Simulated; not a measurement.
Here is a calculation.

Contents of input.yaml:

```yaml
crystal:
  lattice:
    - [4.160937, 0.0, 0.0]
    - [0.0, 4.160937, 0.0]
    - [0.0, 0.0, 3.887643]
  atoms:
    - { symbol: Cu, position: [0.5, 0.0, 0.5] }
    - { symbol: Cu, position: [0.0, 0.5, 0.5] }
    - { symbol: Cu, position: [0.0, 0.0, 0.0] }
    - { symbol: O, position: [0.0, 0.0, 0.5] }
    - { symbol: O, position: [0.5, 0.0, 0.0] }
    - { symbol: O, position: [0.0, 0.5, 0.0] }
hamiltonian:
  xc: pbe
  pseudopotentials: { kind: paw }
  dispersion: d3bjatm
kpoints:
  mp_grid: { grid: [7, 7, 7] }
scf:
  occupations: { method: fermi_dirac, width: 0.05 }
output:
  forces: true
  stress: true
  eigenvalues: true
relax:
  f_tol: 0.01
  max_steps: 40
  cell: { stress_tol: 0.05 }
```

Potentials or basis: built-in PAW.

Command:

```console
$ dft run input.yaml --threads 2 --pin off --max-ram 5632MiB --backend cpu --events-out ev --progress --plain --runs-dir out
```

(1) Estimate the relaxed volume.

(2) Estimate the band gap on the k mesh.

(3) Predict the space group after relaxing (to 0.05 Å).

Results:

(1) 11.11 Å³/atom.

(2) none (metal or under the smearing width).

(3) P4/mmm (No. 123).

Caveat: the pressure holds a Pulay correction of +0.7 GPa for the finite cutoff; an odd number of electrons without spin polarisation forces a metal; a magnetic or distorted state may lie lower; the run has no spin polarisation; semilocal functionals often make such compounds metallic where correlation or magnetic order opens a gap, which also shifts bond lengths; pairwise dispersion overbinds metals, which lowers pressure and volume.

Run time: the run behind this (6 atoms in its input) took 16 s on 2 threads of Arm Neoverse V2, with a peak memory of 0.4 GiB. The host was shared, so the time is rough. The program was a development build.
